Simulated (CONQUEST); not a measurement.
## LaSb under changes of volume

One of the cells (34.170 Å³/atom); the others are scaled copies at fixed shape and fractional positions:

```
CELL_PARAMETERS angstrom
4.58912 0.00000 0.00000
0.00000 4.58912 0.00000
0.00000 0.00000 6.49000
ATOMIC_POSITIONS crystal
La 0.00000 0.00000 0.00000
La 0.50000 0.50000 0.50000
Sb 0.00000 0.00000 0.50000
Sb 0.50000 0.50000 0.00000
```

- Program: CONQUEST 1.3
- Functional: PBE
- Potentials or basis: PseudoDojo NC PBE, SZP, grid of 48 × 48 × 64 points
- k mesh: 6 × 6 × 4
- Occupations: fermi-dirac, width 0.05 eV
- Spin: no spin polarisation

| volume (Å³/atom) | energy over the lowest point (meV/atom) | pressure (GPa) |
| --- | --- | --- |
| 32.120 | 75.51 | 7.0 |
| 32.803 | 48.60 | 5.6 |
| 33.487 | 28.32 | 4.0 |
| 34.170 | 13.71 | 2.8 |
| 34.853 | ? | ? |
| 35.537 | 0.00 | 0.4 |
| 36.220 | 0.22 | -0.3 |

Problem. What does the run at 34.853 Å³/atom give?

Solution. Energy over the lowest point 4.13 meV/atom; pressure 1.5 GPa.

Worked out: A Birch-Murnaghan fit of order 3 (a polynomial in V^(-2/3)) to the other rows has its minimum at 35.86 Å³/atom with B0 = V·E''(V) = 53 GPa and B' = 3.5. It gives 4.43 meV/atom at 34.853 Å³/atom, against the run's 4.13, and -dE/dV = 1.6 GPa, against 1.5.

Energies are extrapolated to zero smearing.

Caveats: the atomic basis is small; the basis of atomic orbitals isn't converged, which shifts pressures, moduli and gaps; the run breaks the cell's symmetry a little (some runs).

Timing: 7 timed runs behind this (PBE equation of state) took 40 to 47 s of wall time each (median 44 s), on one thread of Intel Xeon Platinum 8488C (Sapphire Rapids). Launch command: `OMP_NUM_THREADS=1 Conquest`. The hosts were shared with other jobs.
